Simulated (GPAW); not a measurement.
SiC (Moissanite 3C):

```
Si C
1.0
     3.08157    0.00000    0.00000
     1.54079    2.66872    0.00000
     1.54079    0.88957    2.51609
Si C
1 1
Cartesian
  0.0000 0.0000 0.0000
  4.6224 2.6687 1.8871
```

Base run:

| Quantity | Value |
| --- | --- |
| Program | GPAW 26.7.0 |
| Functional | PBE |
| Potentials or basis | PAW data sets generated in the run's folder for this functional |
| Cutoff | 800 eV |
| Basis | pw |
| k mesh | 10 × 10 × 10 |
| Occupations | fermi-dirac, width 0.05 eV |
| Spin | no spin polarisation |

Its results: band gap on the k mesh 1.35 eV, indirect (least direct gap 4.54 eV); pressure 4.5 GPa.

The run is repeated on the same cell with these changes: functional from PBE to BLYP. What comes out?

Band gap on the k mesh 1.70 eV, indirect (least direct gap 4.82 eV); pressure 8.7 GPa.

BLYP binds less tightly than PBE, so the same cell stands under more pressure.

Not every run made on this cell is shown here.

Wall-clock times with 2 atoms in the input: PBE band structure, 14 s on one thread of Intel Xeon 6975P-C (Granite Rapids); BLYP band structure, 39 s on one thread of Arm Neoverse N1. The times give a sense of scale, and aren't a controlled comparison. The hosts were shared with other jobs, which can slow a run.
